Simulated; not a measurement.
The system is TaNi3.

```
CELL_PARAMETERS angstrom
-1.81350 1.81350 3.72750
1.81350 -1.81350 3.72750
1.81350 1.81350 -3.72750
ATOMIC_POSITIONS crystal
Ta 0.00000 0.00000 0.00000
Ni 0.50000 0.50000 0.00000
Ni 0.25000 0.75000 0.50000
Ni 0.75000 0.25000 0.50000
```

```yaml
Program: an electronic-structure code
Task: single point
Functional: PBEsol
Potentials_or_basis: all-electron LAPW, scalar-relativistic
Cutoff: 317 eV (chosen from the basis error)
Basis_error_allowed: 0.001 eV/atom
k_mesh: 10 × 10 × 10
Occupations: fermi-dirac, width 0.05 eV
Spin: collinear spin, ferromagnetic start
Starting_moments: "[0.0, 1.0, 1.0, 1.0] μB"
```

On this cell: pressure -6.7 GPa; largest force under 0.003 eV/Å; net moment 0.00 μB per cell; band gap on the k mesh none (metal or under the smearing width).

The same run follows on a disturbed copy (atoms moved at random, drawn with an rms of 0.05 Å):

```
CELL_PARAMETERS angstrom
-1.81350 1.81350 3.72750
1.81350 -1.81350 3.72750
1.81350 1.81350 -3.72750
ATOMIC_POSITIONS crystal
Ta 0.00710 0.00209 0.00989
Ni 0.48994 0.49835 0.98449
Ni 0.24538 0.75721 0.50505
Ni 0.73319 0.23473 0.46878
```

Question: What does the disturbed cell give?

Answer: The energy (extrapolated to zero smearing) moves by +14.1 meV/atom; pressure -6.1 GPa; largest force 0.767 eV/Å; net moment 0.00 μB per cell; band gap on the k mesh none (metal or under the smearing width).

Forces in eV/Å, atoms in the order of the input:
```
Ta  -0.224 -0.708 -0.022
Ni   0.090  0.341 -0.122
Ni  -0.457 -0.118  0.087
Ni   0.592  0.485  0.057
```

Stress tensor (GPa, compression positive):
```
-6.20  0.37 -0.61
 0.37 -6.24  0.34
-0.61  0.34 -5.73
```

Caveats: the starting moments weren't kept.

Of two timed runs behind this (PBEsol single point; inputs of 4 atoms), the shorter took 84 s of wall time and the longer 14 min, on 4 threads of Arm Neoverse V1. Launch command: `dft run input.yaml --threads 4 --pin off --max-ram 12288MiB --backend cpu --events-out ev --progress --plain --runs-dir out`. The hosts were shared with other jobs. The program was a development build.
